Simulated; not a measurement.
## Equation of state of Be₂B

Space group Fm-3m (No. 225). a = 4.670 Å, b = 4.670 Å, c = 4.670 Å, α = 90.00°, β = 90.00°, γ = 90.00°
```csv
atom,site,symmetry,x,y,z
Be,8c,-43m,0.2500,0.7500,0.7500
B,4a,m-3m,0.0000,0.0000,0.0000
```

The runs use the primitive cell with vectors (0.000, 2.335, 2.335), (2.335, 0.000, 2.335), (2.335, 2.335, 0.000) Å, to which the k mesh refers.

The geometry is COD entry 9009052, unchecked; take it as a test cell.

Methods: DFT, PBEsol, all-electron LAPW, scalar-relativistic; DFT, PBEsol, PAW with the program's default frozen-core files, scalar-relativistic.

For LAPW: a Γ-centred 12×12×12 k mesh, Fermi–Dirac smearing of 0.03 eV, basis error target 1 meV/atom, no spin polarisation. PAW takes a cutoff of 420 eV at this cell (files made with PBE, cores remade for this functional). The runs share mesh, smearing and spin set-up. Plane-wave (PAW) pressures include the program's estimate of the Pulay term.

The cell above is scaled evenly, with fractional coordinates and shape held.

| V/V(cell) | V (Å³/atom) | P, LAPW (GPa) | P, PAW (GPa) |
| --- | --- | --- | --- |
| 0.9400 | 7.978 | -2.15 | -2.05 |
| 0.9600 | 8.148 | ? | ? |
| 0.9800 | 8.318 | -7.61 | -7.53 |
| 0.9900 | 8.402 | -8.83 | -8.75 |
| 1.0000 | 8.487 | -9.99 | -9.92 |
| 1.0100 | 8.572 | -11.09 | -11.03 |
| 1.0200 | 8.657 | -12.15 | -12.09 |
| 1.0400 | 8.827 | -14.12 | -14.07 |
| 1.0600 | 8.997 | -15.91 | -15.87 |

Fill in the row V/V(cell) = 0.9600.

P, LAPW (GPa) = -5.01, P, PAW (GPa) = -4.92.

Time and hardware: 18 timed runs behind this (inputs of 3 atoms) took 1.5 to 24 s of wall time each (median 4.7 s), on one thread of Arm Neoverse V1 or Arm Neoverse V2. Launch command: `dft run input.yaml --threads 1 --pin off --max-ram 4096MiB --backend cpu --events-out ev --progress --plain --runs-dir out`. The hosts were shared, so the times are rough. The program was a development build.
